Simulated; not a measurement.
Point defect: O on a S site in GeS

Computed with DFT PBE, scalar-relativistic, plane waves, PAW. Settings: 420 eV cutoff, 2×2×2 k-mesh, shifted by half a step, Gaussian smearing of 0.01 eV, collinear spin in charge +1, -1 alone.

Host crystal, relaxed:

```
Ge S
1.0
    10.78541    0.00000    0.00000
     0.00000    3.66482    0.00000
     0.00000    0.00000    4.45824
Ge S
4 4
Direct
  0.87403 0.25000 0.36452
  0.12597 0.75000 0.63548
  0.62597 0.75000 0.86452
  0.37403 0.25000 0.13548
  0.65293 0.25000 0.50257
  0.34707 0.75000 0.49743
  0.84707 0.75000 0.00257
  0.15293 0.25000 0.99743
```

Supercell of 32 atoms, rows in host cell vectors: 0 2 -1; 0 -2 -1; -1 0 0. Atoms relax at the host's cell from a start displaced at random by 0.05 Å near the defect, so other minima may exist. The cell is small, so energies carry finite-size errors of tenths of an eV. The host's Kohn–Sham gap is 1.24 eV. Atoms are taken from and returned to the elements' standard states. Charged cells are corrected for image charges with the computed static dielectric tensor (mean 19.2) and aligned with the host's potential at far atoms (alignment terms reach 0.26 eV). No band-filling term is added, and the Fermi level counts from the host's valence band top.

Starting moments were lost in some runs.

Defect: O on a S site at (0.653, 0.250, 0.503) of the host cell.

(1) What is the formation energy of the neutral defect?

(2) Does the neutral defect carry a moment, and how do its surroundings relax?

(3) Charges +1, 0, -1 were computed. Which is stable where in the gap?

Results:

(1) -1.25 eV.

(2) The neutral run had no spin polarisation, so a moment wasn't tested. The nearest neighbours before are 3 Ge at 2.46 Å; after relaxation the atoms near the site are 1 Ge at 2.01 Å, 2 Ge at 2.03 Å; the largest move is 0.48 Å.

(3) Among the charges computed the stable one is 0 at the valence band top and stays so across the gap. In charge +1, -1 the extra carrier would gain by moving to a band edge of the host, so it isn't bound in the gap. In charge +1, -1 the cell has partly filled bands: a level of the defect may be part filled, the carrier may sit in the host's bands, or levels may cross between the k points, so transitions that involve it are doubtful. Levels between neighbouring charges: (+1/0) -0.18 eV, (0/-1) 1.34 eV.

Timing: 7 of the runs behind this (inputs of 2 to 32 atoms) took 1.4 s to 5.6 min of wall time each (median 39 s), on 1 to 10 threads of various Arm Neoverse and Intel Xeon processors (where recorded). Of these: PBE single point, 7.3 s on 4 threads; PBE relaxation (3 runs), 2.6 to 5.6 min each on 4 threads. Launch command of the longest: `dft run input.yaml --threads 4 --pin off --max-ram 10240MiB --backend cpu --events-out ev --progress --plain --runs-dir out`. This isn't a like-for-like benchmark. Some machines were shared with other jobs. The program was a development build.
